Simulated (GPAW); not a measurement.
# GaAs (P6_3mc) in GPAW: settings compared

Aim: see how the results for GaAs move with the level of theory and the settings. Levels: PBE, TB-mBJ. Tasks: dielectric tensor, single point.

Program: GPAW 26.7.0. These are calculated values, not measurements. Logs are shortened: lines on timing, memory, paths and dates and some standing lists are left out, and cuts for length are marked. The log counts tension as positive stress, the text compression.

### Step 1. The structure

It takes space group P6_3mc (No. 186, hexagonal). The conventional cell has a = 3.994 Å, b = 3.994 Å, c = 6.586 Å, α = 90.00°, β = 90.00°, γ = 120.00°. Around As (site symmetry 3m) lie 4 Ga at 2.45 to 2.46 Å. Ga (site symmetry 3m) is surrounded by 4 As at 2.45 to 2.46 Å.

Measurements of this composition are mostly on another form, of space group No. 216.

### Step 2. Dielectric tensor, PBE

File run.py:

```python
import numpy as np
from ase import Atoms
from ase.dft.bandgap import bandgap
from ase.io import write
from gpaw import GPAW, PW
from gpaw.response.df import DielectricFunction

atoms = Atoms(['As', 'As', 'Ga', 'Ga'],
              cell=[[3.9935904432, 0.0, 0.0],
                    [-1.9967952216, 3.4585507761, 0.0],
                    [0.0, 0.0, 6.58610919]],
              scaled_positions=[[0.6666666667, 0.3333333333, 0.8740159],
                                [0.3333333333, 0.6666666667, 0.3740159],
                                [0.6666666667, 0.3333333333, 0.4999841],
                                [0.3333333333, 0.6666666667, 0.9999841]],
              pbc=True)

calc = GPAW(mode=PW(450),
            xc='PBE',
            kpts={'size': (6, 6, 4), 'gamma': True},
            occupations={'name': 'fermi-dirac', 'width': 0.001},
            nbands=18,
            convergence={'density': 1e-06},
            maxiter=150,
            txt='gpaw.txt')
atoms.calc = calc
energy = atoms.get_potential_energy()
calc.write('gs.gpw')
write('result.traj', atoms)
print(f'Energy: {energy:.6f} eV')
print('Fermi level:', round(calc.get_fermi_level(), 4), 'eV')
print(f'Gap: {bandgap(calc)[0]:.4f} eV, direct: {bandgap(calc, direct=True)[0]:.4f} eV')

for size in [(14, 14, 7), (19, 19, 10)]:
    name = 'x'.join(str(n) for n in size)
    dense = calc.fixed_density(kpts={'size': size, 'gamma': True},
                               nbands=54, convergence={'bands': 48, 'eigenstates': 1e-7},
                               update_fermi_level=True, txt=f'dense-{name}.txt')
    dense.write(f'{name}.gpw', mode='all')
    df = DielectricFunction(f'{name}.gpw', frequencies=np.array([0.0]), hilbert=False, eta=0.001,
                            ecut=80, nbands=48, intraband=False, txt=f'df-{name}.txt')
    for xc in ['RPA', 'ALDA', 'LR0.1']:
        for direction in ['x', 'y', 'z', [0, 1, 1], [1, 0, 1], [1, 1, 0]]:
            e0, e = df.get_macroscopic_dielectric_constant(xc=xc, direction=direction)
            print(f'{name} {xc} {direction}: {e0:.4f} without, {e:.4f} with local fields')
```

Potentials or basis: GPAW PAW data sets (gpaw-data 1.2.1), pw.

On the command line:

```bash
OMP_NUM_THREADS=1 python run.py
```

gpaw.txt:

```text
__  _  _
 | _ |_)|_||  |
 |__||  | ||/\| - 26.7.0

Input parameters:
  mode=PW(ecut=450.00000000000006),
  convergence={'density': 1e-06},
  kpts=MonkhorstPack(size=(6, 6, 4), gamma=True),
  maxiter=150,
  nbands=18,
  occupations=Occupations(name='fermi-dirac', width=0.001),
  xc=XC(name='PBE')

Diagonalizing LCAO Hamiltonian
Converting LCAO to pw mode

        Ga
            As

            Ga
        As

Atoms  # Å, Bohr magnetons
|   | symbol |         x |        y |        z |    initial magnetic moments |
|---|--------|-----------|----------|----------|-----------------------------|
| 0 |     As |  1.996795 | 1.152850 | 5.756364 | ( 0.0000,  0.0000,  0.0000) |
| 1 |     As | -0.000000 | 2.305701 | 2.463310 | ( 0.0000,  0.0000,  0.0000) |
| 2 |     Ga |  1.996795 | 1.152850 | 3.292950 | ( 0.0000,  0.0000,  0.0000) |
| 3 |     Ga | -0.000000 | 2.305701 | 6.586004 | ( 0.0000,  0.0000,  0.0000) |

Unit cell  # Å
| periodic |         x |        y |        z |  lengths |     angles |
|----------|-----------|----------|----------|----------|------------|
|      yes |  3.993590 | 0.000000 | 0.000000 | 3.993590 |  90.000000 |
|      yes | -1.996795 | 3.458551 | 0.000000 | 3.993590 |  90.000000 |
|      yes |  0.000000 | 0.000000 | 6.586109 | 6.586109 | 120.000000 |

Number of symmetries: 6
Symmetry operations  # r_c * U_cc + t_c -> r_c
|   | kind |            matrix            |
|---|------|------------------------------|
| 0 |  σ   |  1, 1, 0,  0,-1, 0,  0, 0, 1 |
| 1 |  E   |  1, 0, 0,  0, 1, 0,  0, 0, 1 |
| 2 |  C3  |  0, 1, 0, -1,-1, 0,  0, 0, 1 |
| 3 |  σ   |  0,-1, 0, -1, 0, 0,  0, 0, 1 |
| 4 |  σ   | -1, 0, 0,  1, 1, 0,  0, 0, 1 |
| 5 |  C3  | -1,-1, 0,  1, 0, 0,  0, 0, 1 |

BZ-sampling:
  Number of BZ points: 144
  Number of IBZ points: 24

  Monkhorst-Pack size: [6, 6, 4]
  Monkhorst-Pack shift: [0.08333333333333333, 0.08333333333333333, 0.125]

K-points  # in reciprocal-cell coordinates
|     |                                coordinates |     weight |
|-----|--------------------------------------------|------------|
|   0 | (  0.00000000,   0.00000000,   0.00000000) | 0.00694444 |
|   1 | (  0.00000000,   0.00000000,   0.25000000) | 0.01388889 |
|   2 | (  0.00000000,   0.00000000,   0.50000000) | 0.00694444 |
|   3 | (  0.16666667,   0.00000000,  -0.25000000) | 0.04166667 |
|   4 | (  0.16666667,   0.00000000,   0.00000000) | 0.04166667 |
|   5 | (  0.16666667,   0.00000000,   0.25000000) | 0.04166667 |
|   6 | (  0.16666667,   0.00000000,   0.50000000) | 0.04166667 |
|   7 | (  0.33333333,  -0.16666667,   0.00000000) | 0.04166667 |
|   8 | (  0.33333333,  -0.16666667,   0.25000000) | 0.08333333 |
|   9 | (  0.33333333,  -0.16666667,   0.50000000) | 0.04166667 |
| ... |                                            |            |
|  23 | (  0.50000000,   0.50000000,   0.50000000) | 0.02083333 |

Plane wave coefficients: 2000
Cutoff: 450.00000000000006 eV

Spin-components: 1 (collinear spins)
Bands:           18
Projectors:      20
Spin-degeneracy: 2
Datatype:        complex128

Parallelization:
  kpt:    1
  domain: 1
  band:   1

Density:
  Valence electrons: 16.0
  Components: 1
  Grid points: [20 20 35]
  Charge: 0.0  # |e|

Potential:
  Grid points: [20 20 35]

species:
  As:
    name:    Arsenic
    Z:       33.0
    valence: 5
    core:    28
    charge:  0.0  # [|e|]
    compensation charges:
      type: gauss
      rc: 0.33  # [Å]
      lmax: 2
    cutoffs:
      filter: 1.87  # [Å]
      core: 2.96  # [Å]
    projectors
    | kind |    occ | energy [eV] | rcut [Å] |
    |------|--------|-------------|----------|
    |   4s |  2.000 |     -14.487 |    1.058 |
    |   4p |  3.000 |      -5.196 |    1.058 |
    |    s |        |      12.725 |    1.058 |
    |    p |        |      22.016 |    1.058 |
    |    d |        |       0.000 |    1.058 |

    Using partial waves for As as LCAO basis

  Ga:
    name:    Gallium
    Z:       31.0
    valence: 3
    core:    28
    charge:  0.0  # [|e|]
    compensation charges:
      type: gauss
      rc: 0.37  # [Å]
      lmax: 2
    cutoffs:
      filter: 2.06  # [Å]
      core: 4.17  # [Å]
    projectors
    | kind |    occ | energy [eV] | rcut [Å] |
    |------|--------|-------------|----------|
    |   4s |  2.000 |      -8.945 |    1.164 |
    |   4p |  1.000 |      -2.580 |    1.164 |
    |    s |        |      18.266 |    1.164 |
    |    p |        |      24.631 |    1.164 |
    |    d |        |       0.000 |    1.164 |

    Using partial waves for Ga as LCAO basis

Reference energy: -228775.290258  # eV

eigensolver:
  PPCG
  Converge bands: occupied
  niter=2

density mixing:
  MSR1-Mixer
  Pratt-step length: 0.05
  Maximum mixing coefficient: 0.75
  Old densities: 10
  SVD Regularization: 0.005
  Good broyden scale: 1.0
  Trust region scale: 1.0
  Backstep threshold: 4.0
  History deletion threshold: 6.0
  Fourier metric: weight=20.0, sigma=0.015

occupation numbers:
  Fermi-Dirac:
    width: 0.0010  # eV

poisson solver:
  ecut: 3600.0000000000005  # eV

xc functional:
  name: PBE with 2 nearest neighbor stencil

convergence criteria:
- Maximum integral of absolute [dens]ity change: 1e-06 electrons / valence electron
- Maximum [total energy] change in last 3 cyles: 0.0005 eV / valence electron
- Maximum integral of absolute [eigenst]ate change: 4e-08 eV^2 / valence electron
maximum number of iterations: 150

SCF iterations
|iter     | |      energy | eigst |  dens |
|---------|-|-------------|-------|-------|
|iter:   1| |  -16.594540 | -0.66 |       |
|iter:   2| |  -16.559233 | -2.97 | -0.89 |
|iter:   3| |  -16.407491 | -2.12 | -0.92 |
|iter:   4| |  -16.411055 | -3.76 | -1.52 |
|iter:   5| |  -16.411624c| -4.63 | -2.03 |
|iter:   6| |  -16.411672c| -5.90 | -2.78 |
|iter:   7| |  -16.411674c| -7.28 | -3.53 |
|iter:   8| |  -16.411674c| -8.26c| -4.10 |
|iter:   9| |  -16.411674c| -8.58c| -4.82 |
|iter:  10| |  -16.411674c| -9.11c| -5.37 |
|iter:  11| |  -16.411674c| -9.77c| -5.84 |
|iter:  12| |  -16.411674c|-10.71c| -6.47c|

Converged in 12 steps
Energy contributions relative to reference atoms: (reference = -228775.290258)

Energy contributions:
  Kinetic:          51.880002
  Coulomb:         -45.866923
  Zero:              0.038244
  External:          0.000000
  Xc:              -22.462997
  Entropy:          -0.000000
  Spinorbit:         0.000000
  ----------------------------
  Free energy:     -16.411674
  Extrapolated:    -16.411674

dipole moment: (-0.000034, -0.000059, 20.724161)  # |e|*Ang

Fermi level: 4.982
Eigenvalues  # (at kpt = [0.000, 0.000, 0.000])
| band index |      eig [eV] | occ [0-2] |
|------------|---------------|-----------|
|          0 |        -7.803 |     2.000 |
|          1 |        -6.200 |     2.000 |
|          2 |        -1.726 |     2.000 |
|          3 |         3.710 |     2.000 |
|          4 |         3.710 |     2.000 |
|          5 |         4.770 |     2.000 |
[... 8 lines left out ...]
|         14 |        10.378 |     0.000 |
|         15 |        12.285 |     0.000 |
|        ... |               |           |
|         17 |        12.988 |     0.000 |

Gap: 0.535 eV
Transition (v -> c):
  (s=0, k=0, n=7, [0.00, 0.00, 0.00]) -> (s=0, k=0, n=8, [0.00, 0.00, 0.00])
No difference between direct/indirect transitions
# Writing to gs.gpw (mode='')
```

It took 13 min on 1 thread of Intel Xeon Platinum 8488C (Sapphire Rapids), shared host; peak memory 2.3 GiB.

Results:

```
Free energy                             : -16.4117 eV
Band gap on the k mesh                  : 0.53 eV, direct
Electronic dielectric tensor (diagonal) : 12.12, 12.12, 12.01
```

Electronic dielectric tensor:
```
12.12  0.00  0.00
 0.00 12.12  0.00
 0.00  0.00 12.01
```

Caveat: the dielectric constant isn't converged in the k mesh; the gap is small at this level, which inflates the dielectric constant; the long-wavelength limit can be off by a per cent or two; an odd mesh through Γ misses points on the zone boundary, where band edges often lie.

### Step 3. Single point, TB-mBJ

File run.py:

```python
from ase import Atoms
from ase.dft.bandgap import bandgap
from ase.io import write
from gpaw import GPAW, PW

atoms = Atoms(['As', 'As', 'Ga', 'Ga'],
              cell=[[3.9935904432, 0.0, 0.0],
                    [-1.9967952216, 3.4585507761, 0.0],
                    [0.0, 0.0, 6.58610919]],
              scaled_positions=[[0.6666666667, 0.3333333333, 0.8740159],
                                [0.3333333333, 0.6666666667, 0.3740159],
                                [0.6666666667, 0.3333333333, 0.4999841],
                                [0.3333333333, 0.6666666667, 0.9999841]],
              pbc=True)

calc = GPAW(mode=PW(600),
            xc='TB09',
            kpts={'size': (6, 6, 4), 'gamma': True},
            occupations={'name': 'fermi-dirac', 'width': 0.05},
            nbands=18,
            convergence={'density': 1e-05, 'energy': 1e-05},
            eigensolver='cg',
            maxiter=150,
            txt='gpaw.txt')
atoms.calc = calc
energy = atoms.get_potential_energy()
calc.write('gs.gpw')
write('result.traj', atoms)
print('Fermi level:', round(calc.get_fermi_level(), 4), 'eV')
print(f'Gap: {bandgap(calc)[0]:.4f} eV, direct: {bandgap(calc, direct=True)[0]:.4f} eV')
```

Potentials or basis: GPAW PAW data sets for LDA (gpaw-data 1.2.1), pw.

On the command line:

```bash
OMP_NUM_THREADS=1 python run.py
```

gpaw.txt:

```text
___ ___ ___ _ _ _
 |   |   |_  | | | |
 | | | | | . | | | |
 |__ |  _|___|_____|  26.7.0
 |___|_|

Input parameters:
  convergence: {density: 1e-05,
                energy: 1e-05}
  eigensolver: cg
  kpts: {gamma: True,
         size: (6, 6, 4)}
  maxiter: 150
  mode: {ecut: 600.0,
         name: pw}
  nbands: 18
  occupations: {name: fermi-dirac,
                width: 0.05}
  xc: TB09

System changes: positions, numbers, cell, pbc, initial_charges, initial_magmoms

Initialize ...

species:
  As:
    name:    Arsenic
    Z:       33.0
    valence: 5
    core:    28
    charge:  0.0  # [|e|]
    compensation charges:
      type: gauss
      rc: 0.33  # [Å]
      lmax: 2
    cutoffs:
      filter: 1.87  # [Å]
      core: 2.96  # [Å]
    projectors
    | kind |    occ | energy [eV] | rcut [Å] |
    |------|--------|-------------|----------|
    |   4s |  2.000 |     -14.691 |    1.058 |
[... 144 lines left out ...]
iter:   4  8336.321664   -0.60  -0.92
iter:   5  8341.084423   -0.58  -1.18
iter:   6  8342.063906   -1.03  -1.26
iter:   7  8340.354445   -1.61  -1.31
iter:   8  8340.197390   -2.34  -1.40
iter:   9  8339.123606   -2.30  -1.41
iter:  10  8338.429571   -1.94  -1.48
iter:  11  8337.645425   -2.01  -1.57
iter:  12  8335.680548   -1.57  -1.73
iter:  13  8336.198980   -1.71  -2.25
iter:  14  8336.210264   -2.63  -2.17
iter:  15  8336.272938   -2.85  -2.59
iter:  16  8336.258473   -3.64  -2.80
iter:  17  8336.264489   -4.56  -3.18
iter:  18  8336.286533   -5.17  -3.49
iter:  19  8336.257353   -5.11  -3.51
iter:  20  8336.267453   -5.83  -3.62
iter:  21  8336.264631   -6.56  -4.15
iter:  22  8336.266522   -7.04  -4.57
iter:  23  8336.266031   -7.66c -4.81
iter:  24  8336.266286   -8.23c -5.12c
iter:  25  8336.266441   -8.80c -5.49c
iter:  26  8336.266608   -8.95c -5.76c
iter:  27  8336.266611   -8.91c -5.83c
iter:  28  8336.266615c  -8.92c -6.21c

Converged after 28 iterations.

Dipole moment: (-0.000000, 0.000000, 3.621318) |e|*Ang

Energy contributions relative to reference atoms: (reference = -228455.927853)

Kinetic:         +9.096378
Potential:       -4.693551
External:        +0.000000
XC:            +8331.782340
Entropy (-ST):   -0.000000
Local:           +0.081448
SIC:             +0.000000
--------------------------
Free energy:   +8336.266615
Extrapolated:  +8336.266615

Showing only first 2 kpts
 Kpt  Band  Eigenvalues  Occupancy
  0     6      4.98053    2.00000
  0     7      4.98053    2.00000
  0     8      6.52129    0.00000
  0     9      6.59828    0.00000

  1     6      4.76453    2.00000
  1     7      4.76453    2.00000
  1     8      6.71710    0.00000
  1     9      7.61535    0.00000

Fermi level: 5.76385

Gap: 1.541 eV
Transition (v -> c):
  (s=0, k=0, n=7, [0.00, 0.00, 0.00]) -> (s=0, k=0, n=8, [0.00, 0.00, 0.00])
No difference between direct/indirect transitions
Writing to gs.gpw (mode='')
```

stdout:

```text
Fermi level: 5.7638 eV
Gap: 1.5408 eV, direct: 1.5408 eV
```

Wall time 31 s (1 thread of AMD EPYC 9R45 (Zen 5), shared host); peak memory 0.28 GiB.

Results:

| Quantity | Value |
| --- | --- |
| Band gap on the k mesh | 1.54 eV, direct |

Caveat: a model potential gives levels but no total energy.
